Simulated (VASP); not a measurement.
# TiSe2 (P-3m1) in VASP: notebook

The runs below take TiSe2 through single point, relaxation of cell and atoms, with PBE, PBEsol+D4.

The COD entry that gives the cell may itself be a prediction, so a difference from it is no test against experiment.

All numbers are computed with VASP 6.6.1; they aren't measurements. Logs are shortened: lines on timing, memory, paths and dates and some standing lists are left out, and cuts for length are marked.

**1. The crystal as given**

It takes space group P-3m1 (No. 164, trigonal). Conventional cell: a = 3.536 Å, b = 3.536 Å, c = 6.004 Å, α = 90.00°, β = 90.00°, γ = 120.00°. Around Se (site symmetry 3m) lie 3 Ti at 2.55 Å. Ti (site symmetry -3m) has 6 Se at 2.55 Å as nearest neighbours.

**2. Single point, PBE**

INCAR

```
ALGO = Fast
EDIFF = 1E-7
ENCUT = 520
GGA = PE
ISIF = 2
ISMEAR = 0
LASPH = T
LCHARG = T
LELF = T
LREAL = F
LVHAR = T
LWAVE = F
NELM = 80
PREC = Accurate
SIGMA = 0.028000000000000004
```

KPOINTS

```
k-points
0
Gamma
  9 9 5
```

POSCAR

```
TiSe2
1.0
    3.5360000000      0.0000000000      0.0000000000
   -1.7680000000      3.0622658278      0.0000000000
    0.0000000000      0.0000000000      6.0040000000
Se Ti
2 1
Direct
    0.6666666667      0.3333333333      0.7448000000
    0.3333333333      0.6666666667      0.2552000000
    0.0000000000      0.0000000000      0.0000000000
```

Potentials or basis: VASP PAW PBE potentials, release 64 (Se, Ti_sv).

The run is started by

```console
cat potpaw_PBE.64/Se/POTCAR potpaw_PBE.64/Ti_sv/POTCAR > POTCAR
mpirun -np 1 vasp_std > vasp.out
```

OUTCAR:

```text
EDIFF = 1E-7
   ENCUT = 520
   GGA = PE
   ISIF = 2
   ISMEAR = 0
   LASPH = T
   LREAL = F
   NELM = 80
   PREC = Accurate

 ion  position               nearest neighbor table
   1  0.667  0.333  0.745-   3 2.55   3 2.55   3 2.55
   2  0.333  0.667  0.255-   3 2.55   3 2.55   3 2.55
   3  0.000  0.000  0.000-   1 2.55   2 2.55   1 2.55   2 2.55   1 2.55   2 2.55

  LATTYP: Found a hexagonal cell.
 ALAT       =     3.5360000000
 C/A-ratio  =     1.6979638009

  Lattice vectors:

 A1 = (   3.5360000000,   0.0000000000,   0.0000000000)
 A2 = (  -1.7680000000,   3.0622658278,   0.0000000000)
 A3 = (   0.0000000000,   0.0000000000,   6.0040000000)

Analysis of symmetry for initial positions (statically):
=====================================================================
 Subroutine PRICEL returns:
 Original cell was already a primitive cell.

 Routine SETGRP: Setting up the symmetry group for a
 hexagonal supercell.

 Subroutine GETGRP returns: Found 12 space group operations
 (whereof 12 operations were pure point group operations)
 out of a pool of 24 trial point group operations.

The static configuration has the point symmetry D_3d.

Analysis of symmetry for dynamics (positions and initial velocities):
=====================================================================
 Subroutine PRICEL returns:
 Original cell was already a primitive cell.

 Routine SETGRP: Setting up the symmetry group for a
 hexagonal supercell.

 Subroutine GETGRP returns: Found 12 space group operations
 (whereof 12 operations were pure point group operations)
 out of a pool of 24 trial point group operations.

The dynamic configuration has the point symmetry D_3d.

 Subroutine INISYM returns: Found 12 space group operations
 (whereof 12 operations are pure point group operations),
 and found     1 'primitive' translations

----------------------------------------------------------------------------------------

                                     Primitive cell

  volume of cell :      65.0123

  direct lattice vectors                    reciprocal lattice vectors
     3.536000000  0.000000000  0.000000000     0.282805430  0.163277791  0.000000000
    -1.768000000  3.062265828  0.000000000     0.000000000  0.326555582  0.000000000
     0.000000000  0.000000000  6.004000000     0.000000000  0.000000000  0.166555630

  length of vectors
     3.536000000  3.536000000  6.004000000     0.326555582  0.326555582  0.166555630

  position of ions in fractional coordinates (direct lattice)
     0.666666667  0.333333333  0.744800000
     0.333333333  0.666666667  0.255200000
     0.000000000  0.000000000  0.000000000

  ion indices of the primitive-cell ions
   primitive index   ion index
                 1           1
                 2           2
                 3           3

----------------------------------------------------------------------------------------

 KPOINTS: k-points

Automatic generation of k-mesh.
 Grid dimensions read from file:
 generate k-points for:    9    9    5

 Generating k-lattice:

  Cartesian coordinates                     Fractional coordinates (reciprocal lattice)
     0.031422826  0.018141977  0.000000000     0.111111111  0.000000000  0.000000000
     0.000000000  0.036283954  0.000000000     0.000000000  0.111111111  0.000000000
     0.000000000  0.000000000  0.033311126     0.000000000  0.000000000  0.200000000

  Length of vectors
     0.036283954  0.036283954  0.033311126

  Shift w.r.t. Gamma in fractional coordinates (k-lattice)
     0.000000000  0.000000000  0.000000000

 Subroutine IBZKPT returns following result:
 ===========================================

 Found     50 irreducible k-points:

 Following reciprocal coordinates:
            Coordinates               Weight
  0.000000  0.000000  0.000000      1.000000
  0.111111 -0.000000  0.000000      6.000000
  0.222222  0.000000  0.000000      6.000000
  0.333333 -0.000000  0.000000      6.000000
  0.444444  0.000000  0.000000      6.000000
  0.111111  0.111111  0.000000      6.000000
[... 16 lines left out ...]
  0.222222  0.111111  0.200000     12.000000
 -0.111111  0.333333  0.200000     12.000000
 [... further k-points ...]
   k-points           NKPTS =     50   k-points in BZ     NKDIM =     50   number of bands    NBANDS=     16
   number of dos      NEDOS =    301   number of ions     NIONS =      3
   total plane-waves  NPLWV =  37632
   dimension x,y,z NGX =    28 NGY =   28 NGZ =   48
   dimension x,y,z NGXF=    56 NGYF=   56 NGZF=   96
   ions per type =               2   1
   NGX,Y,Z   is equivalent  to a cutoff of  13.16, 13.16, 13.29 a.u.
   NGXF,Y,Z  is equivalent  to a cutoff of  26.33, 26.33, 26.58 a.u.
 SYSTEM =  unknown system
   PREC   = accura    normal or accurate (medium, high low for compatibility)
   ISTART =      0    job   : 0-new  1-cont  2-samecut
   ICHARG =      2    charge: 1-file 2-atom 10-const
   ISPIN  =      1    spin polarized calculation?
   LNONCOLLINEAR =      F non collinear calculations
   LSORBIT =      F    spin-orbit coupling
   LASPH  =      T    aspherical Exc in radial PAW
   ENCUT  =  520.0 eV  38.22 Ry    6.18 a.u.   6.57  6.57 11.16*2*pi/ulx,y,z
   NELM   =     80;   NELMIN=  2; NELMDL= -5     # of ELM steps
   EDIFF  = 0.1E-06   stopping-criterion for ELM
   LREAL  =      F    real-space projection
   EDIFFG = 0.1E-05   stopping-criterion for IOM
   NSW    =      0    number of steps for IOM
   IBRION =     -1    ionic relax: 0-MD 1-quasi-New 2-CG
   NFREE  =      0    steps in history (QN), initial steepest desc. (CG)
   ISIF   =      2    stress and relaxation
   ISYM   =      2    0-nonsym 1-usesym 2-fastsym
   POTIM  = 0.5000    time-step for ionic-motion
   TEBEG  =    0.0;   TEEND  =   0.0 temperature during run
   PSTRESS=    0.0 pullay stress
   NELECT =      24.0000    total number of electrons
   NUPDOWN=      -1.0000    fix difference up-down
   EMIN   =  10.00;   EMAX   =-10.00  energy-range for DOS
   EFERMI =   0.00;   METHOD = LEGACY
   ISMEAR =     0;   SIGMA  =   0.03  broadening in eV -4-tet -1-fermi 0-gaus
   EFERMI_NEDOS =   21; number of points for ismear=-14 and -15
   IALGO  =     68    algorithm
   IMIX   =      4    mixing-type and parameters
     AMIX     =   0.40;   BMIX     =  1.00
     AMIX_MAG =   1.60;   BMIX_MAG =  1.00
  volume/ion in A,a.u.               =      21.67       146.24
  Fermi-wavevector in a.u.,A,eV,Ry     =   1.174393  2.219280 18.765127  1.379198
  Thomas-Fermi vector in A             =   2.310790
   LORBIT       =      0    0 simple, 1 ext, 2 COOP (PROOUT), +10 PAW based schemes
   GGA     = PE    functional components
   LHFCALC =     F    Hartree Fock is set to
   AEXX    =    0.0000 exact exchange contribution
   IVDW    =     0    specifies the selected vdW correction
   LEPSILON=     F    determine dielectric tensor
   LRPA    =     F    only Hartree local field effects (RPA)
 non-spin polarized calculation
 RMM-DIIS sequential band-by-band and
 Gauss-broadening in eV      SIGMA  =   0.03
  energy-cutoff  :      520.00
  volume of cell :       65.01
 maximum number of plane-waves:      1780
 NGX is ok and might be reduce to    28
   NGX = 13   NGY = 13   NGZ = 23

 number of electron      24.0000001 magnetization

 Free energy of the ion-electron system (eV)
  ---------------------------------------------------
  ext. energy  EPLUGINS =         0.00000000
  ---------------------------------------------------
  free energy    TOTEN  =       -18.17864480 eV

  energy without entropy =      -18.17818997  energy(sigma->0) =      -18.17841738

 E-fermi :   4.8267     XC(G=0):  -9.9976

 val. band max:        4.8217939596   @ k =   0.0000   0.4444   0.2000
 cond. band min:       4.8452034933   @ k =   0.0000   0.3333   0.4000
 fundamental gap:      0.0234095337
 Fermi energy:         4.8266867710

 k-point     1 :       0.0000    0.0000    0.0000
  band No.  band energies     occupation
      1     -52.8145      2.00000
      2     -29.0387      2.00000
      3     -29.0306      2.00000
      4     -29.0306      2.00000
      5      -9.1606      2.00000
      6      -7.7322      2.00000
[... 8 lines left out ...]
     15       5.4474      0.00000
     16       8.1104      0.00000

 k-point     2 :       0.1111   -0.0000    0.0000
  band No.  band energies     occupation
      1     -52.8137      2.00000
      2     -29.0410      2.00000
      3     -29.0365      2.00000
      4     -29.0330      2.00000
      5      -9.0284      2.00000
      6      -7.6878      2.00000
[... 8 lines left out ...]
     15       5.8682      0.00000
     16       7.7981      0.00000

 k-point     3 :       0.2222    0.0000    0.0000
  band No.  band energies     occupation
      1     -52.8115      2.00000
      2     -29.0672      2.00000
      3     -29.0389      2.00000
      4     -29.0308      2.00000
      5      -8.6616      2.00000
      6      -7.5759      2.00000
[... 8 lines left out ...]
     15       6.1405      0.00000
     16       7.8660      0.00000

 k-point     4 :       0.3333   -0.0000    0.0000
  band No.  band energies     occupation
      1     -52.8090      2.00000
      2     -29.0968      2.00000
      3     -29.0456      2.00000
      4     -29.0243      2.00000
      5      -8.1588      2.00000
      6      -7.4628      2.00000
[... 8 lines left out ...]
     15       6.3985      0.00000
     16       8.1489      0.00000
[... 324 lines left out ...]
 k-point    22 :       0.1111    0.1111    0.2000
  band No.  band energies     occupation
      1     -52.8121      2.00000
      2     -29.0583      2.00000
      3     -29.0382      2.00000
      4     -29.0324      2.00000
      5      -8.6939      2.00000
      6      -7.7364      2.00000
[... 8 lines left out ...]
     15       6.3430      0.00000
     16       7.7711      0.00000

 k-point    23 :       0.2222    0.1111    0.2000
  band No.  band energies     occupation
      1     -52.8098      2.00000
      2     -29.0840      2.00000
      3     -29.0467      2.00000
      4     -29.0264      2.00000
      5      -8.2595      2.00000
      6      -7.6003      2.00000
[... 8 lines left out ...]
     15       6.3884      0.00000
     16       7.7274      0.00000

 k-point    24 :      -0.1111    0.3333    0.2000
  band No.  band energies     occupation
      1     -52.8098      2.00000
      2     -29.0840      2.00000
      3     -29.0467      2.00000
      4     -29.0264      2.00000
      5      -8.2853      2.00000
      6      -7.5639      2.00000
[... 8 lines left out ...]
     15       6.5812      0.00000
     16       7.2935      0.00000

 [... further k-points ...]
[... 5 lines left out ...]
  --------------------------------------------------------------------------------------
  -------------------------------------------------------------------------------------
  Total        0.4575719      0.4575719      0.9380117      0.0000000      0.0000000      0.0000000
  in kB       11.2764954     11.2764954     23.1165486      0.0000000      0.0000000      0.0000000
  external PRESSURE =      15.2231798 kB  Pullay stress =       0.0000000 kB

 VOLUME and BASIS-vectors are now :
 -----------------------------------------------------------------------------
  energy-cutoff  :      520.00
  volume of cell :       65.01
      direct lattice vectors                 reciprocal lattice vectors
     3.536000000  0.000000000  0.000000000     0.282805430  0.163277791  0.000000000
    -1.768000000  3.062265828  0.000000000     0.000000000  0.326555582  0.000000000
     0.000000000  0.000000000  6.004000000     0.000000000  0.000000000  0.166555630

 POSITION                                       TOTAL-FORCE (eV/Angst)
 -----------------------------------------------------------------------------------
      1.76800      1.02076      4.47178        -0.000000      0.000000     -0.089832
     -0.00000      2.04151      1.53222         0.000000      0.000000      0.089832
      0.00000      0.00000      0.00000         0.000000      0.000000      0.000000
 -----------------------------------------------------------------------------------
    total drift:                                0.000000     -0.000000     -0.000000

  FREE ENERGIE OF THE ION-ELECTRON SYSTEM (eV)
  ---------------------------------------------------
  free  energy   TOTEN  =       -18.1786447992 eV

  energy  without entropy=      -18.1781899673  energy(sigma->0) =      -18.17841738
```

Wall time 73 s (1 thread of Intel Xeon 6975P-C (Granite Rapids), shared host); peak memory 0.22 GiB.

What came out:

| Quantity | Value |
| --- | --- |
| Free energy | -18.1786 eV |
| Pressure | 1.5 GPa |
| Largest force | 0.090 eV/Å |
| Band gap on the k mesh | none (metal or under the smearing width) |

Forces on the atoms (eV/Å):
```
Se   0.000  0.000 -0.090
Se   0.000  0.000  0.090
Ti   0.000  0.000  0.000
```

Levels at points of the mesh, in eV from the Fermi level:
| k point | band 9 | band 10 | band 11 | band 12 | band 13 | band 14 | band 15 | band 16 |
| --- | --- | --- | --- | --- | --- | --- | --- | --- |
| (0.00, 0.00, 0.00) | -2.34 | 0.15 | 0.43 | 0.43 | 0.44 | 0.44 | 0.62 | 3.28 |

Caveat: this functional lacks dispersion, which binds the layers, so the pressure and a relaxed spacing across them are unreliable.

**3. Relaxation of cell and atoms, PBEsol+D4**

INCAR

```
PREC = Accurate
ENCUT = 600
EDIFF = 1E-6
ISMEAR = -1
SIGMA = 0.05
LREAL = False
LASPH = True
NELM = 80
ALGO = Fast
ISIF = 3
LWAVE = False
LCHARG = False
GGA = PS
IVDW = 13
IBRION = 2
NSW = 60
EDIFFG = -0.01
```

KPOINTS

```
Automatic mesh
0
Gamma
  9 9 5
```

POSCAR is that of step 2.

Potentials or basis: VASP PAW PBE potentials, release 64 (Se, Ti_sv).

The run is started by

```console
cat potpaw_PBE.64/Se/POTCAR potpaw_PBE.64/Ti_sv/POTCAR > POTCAR
mpirun -np 1 vasp_std > vasp.out
```

OUTCAR:

```text
PREC = Accurate
   ENCUT = 600
   EDIFF = 1E-6
   ISMEAR = -1
   LREAL = False
   LASPH = True
   NELM = 80
   ISIF = 3
   GGA = PS
   IVDW = 13
   IBRION = 2
   NSW = 60
   EDIFFG = -0.01

 ion  position               nearest neighbor table
   1  0.667  0.333  0.745-   3 2.55   3 2.55   3 2.55
   2  0.333  0.667  0.255-   3 2.55   3 2.55   3 2.55
   3  0.000  0.000  0.000-   1 2.55   2 2.55   1 2.55   2 2.55   1 2.55   2 2.55

  LATTYP: Found a hexagonal cell.
 ALAT       =     3.5360000000
 C/A-ratio  =     1.6979638009

  Lattice vectors:

 A1 = (   3.5360000000,   0.0000000000,   0.0000000000)
 A2 = (  -1.7680000000,   3.0622658278,   0.0000000000)
 A3 = (   0.0000000000,   0.0000000000,   6.0040000000)

Analysis of symmetry for initial positions (statically):
=====================================================================
 Subroutine PRICEL returns:
 Original cell was already a primitive cell.

[... 379 lines left out ...]

 number of electron      24.0000002 magnetization

 Free energy of the ion-electron system (eV)
  ---------------------------------------------------
  ext. energy  EPLUGINS =         0.00000000
  ---------------------------------------------------
  free energy    TOTEN  =       -19.45843901 eV

  energy without entropy =      -19.45062263  energy(sigma->0) =      -19.45453082

 E-fermi :   5.5492     XC(G=0): -10.6286

 val. band max:        5.5433348582   @ k =   0.0000   0.4444   0.2000
 cond. band min:       5.5520188220   @ k =   0.0000   0.3333   0.2000
 fundamental gap:      0.0086839638
 Fermi energy:         5.5491854837

 k-point     1 :       0.0000    0.0000    0.0000
  band No.  band energies     occupation
      1     -51.5807      2.00000
      2     -27.9331      2.00000
      3     -27.9059      2.00000
      4     -27.9059      2.00000
      5      -8.7921      2.00000
      6      -7.0476      2.00000
[... 433 lines left out ...]
      3     -27.9279      2.00000
      4     -27.9155      2.00000
      5      -7.7820      2.00000
      6      -6.8621      2.00000
[... 8 lines left out ...]
     15       7.5978      0.00000
     16       8.2522      0.00000

 [... further k-points ...]

------------------------ aborting loop because EDIFF is reached ----------------------------------------

  DFT-D4 for vdW energy calculation

  Edisp (eV):   -0.63387
[... 26 lines left out ...]
  FREE ENERGIE OF THE ION-ELECTRON SYSTEM (eV)
  ---------------------------------------------------
  free  energy   TOTEN  =       -20.0923048522 eV

  energy  without entropy=      -20.0844884707  energy(sigma->0) =      -20.08839666

 reached required accuracy - stopping structural energy minimisation
```

Wall time 6.3 min (1 thread of Intel Xeon 6975P-C (Granite Rapids), shared host); peak memory 0.24 GiB.

Results:

| Item | Value |
| --- | --- |
| Free energy | -20.0923 eV |
| Relaxed volume | 19.88 Å³/atom |
| Relaxed cell | a = 3.447 Å, b = 3.447 Å, c = 5.796 Å, α = 90.00°, β = 90.00°, γ = 120.00° |
| Space group after relaxing (to 0.05 Å) | P-3m1 (No. 164) |
| Energy gained by relaxing | 19.1 meV/atom |
| Ionic steps | 13 |
| Pressure after relaxing | 0.0 GPa |
| Largest force after relaxing | 0.009 eV/Å |
| Band gap on the k mesh | none (metal or under the smearing width) |
| Dispersion energy per atom | -0.211 eV |

Forces in eV/Å, atoms in the order of the input:
```
Se   0.000  0.000  0.009
Se   0.000  0.000 -0.009
Ti   0.000  0.000  0.000
```

Step by step:
| step | energy change (eV) | largest force (eV/Å) | pressure (GPa) | volume (Å³) |
| --- | --- | --- | --- | --- |
| 1 | 0.0000 | 0.0703 | -3.56 | 65.01 |
| 2 | -0.0160 | 0.6875 | 2.86 | 60.58 |
| 3 | -0.0319 | 0.3584 | 0.01 | 62.36 |
| 4 | -0.0422 | 0.2289 | -0.11 | 61.81 |
| 5 | -0.0464 | 0.0472 | -0.20 | 61.02 |
| 6 | -0.0465 | 0.0726 | -0.15 | 61.13 |
| 7 | -0.0509 | 0.0635 | -0.19 | 60.74 |
| 8 | -0.0572 | 0.0224 | 0.23 | 59.55 |
| 9 | -0.0572 | 0.0191 | 0.30 | 59.47 |
| 10 | -0.0572 | 0.0200 | 0.33 | 59.51 |
| 11 | -0.0560 | 0.1117 | -0.69 | 60.06 |
| 12 | -0.0573 | 0.0126 | -0.05 | 59.65 |
| 13 | -0.0573 | 0.0090 | 0.03 | 59.63 |

Final structure:
```
Se Ti
1.0
     3.44685    0.00000    0.00000
    -1.72342    2.98506    0.00000
     0.00000    0.00000    5.79557
Se Ti
2 1
Direct
  0.66667 0.33333 0.73228
  0.33333 0.66667 0.26772
  0.00000 0.00000 0.00000
```

Levels at points of the mesh, in eV from the Fermi level:
```csv
k point,band 10,band 11,band 12,band 13,band 14,band 15
"(0.00, 0.00, 0.00)",0.53,0.60,0.60,0.60,0.77,0.77
```

Caveat: the PAW data sets were made with another functional, which shifts forces and pressure a little.

**4. The reference run**

An earlier run on the cell as given: functional PBE; potentials or basis VASP PAW PBE potentials, release 64 (Se, Ti_sv); cutoff 520 eV; k mesh 9 × 9 × 5; occupations fermi-dirac, width 0.05 eV; no spin polarisation.

- Pressure: 1.6 GPa
- Largest force: 0.089 eV/Å
- Band gap on the k mesh: none (metal or under the smearing width)

**5. The runs side by side**

| task | level | cell | cutoff (eV) | smearing | gap on the mesh (eV) | pressure (GPa) | largest force (eV/Å) |
| --- | --- | --- | --- | --- | --- | --- | --- |
| single point | PBE | as given | 520 | gaussian 0.028 eV | none | 1.5 | 0.09 |
| relaxation of cell and atoms | PBEsol+D4 | relaxed | 600 | fermi-dirac 0.05 eV | none | 0.0 | 0.01 |
| single point | PBE | as given | 520 | fermi-dirac 0.05 eV | none | 1.6 | 0.09 |

Alike in all rows: potentials or basis VASP PAW PBE potentials, release 64 (Se, Ti_sv); no spin polarisation; k mesh 9 × 9 × 5.

Caveats: this functional lacks dispersion, which binds the layers, so the pressure and a relaxed spacing across them are unreliable (some runs); the PAW data sets were made with another functional, which shifts forces and pressure a little (some runs).

Total energies depend on the potentials used, so only differences within one code and one set of settings carry meaning.
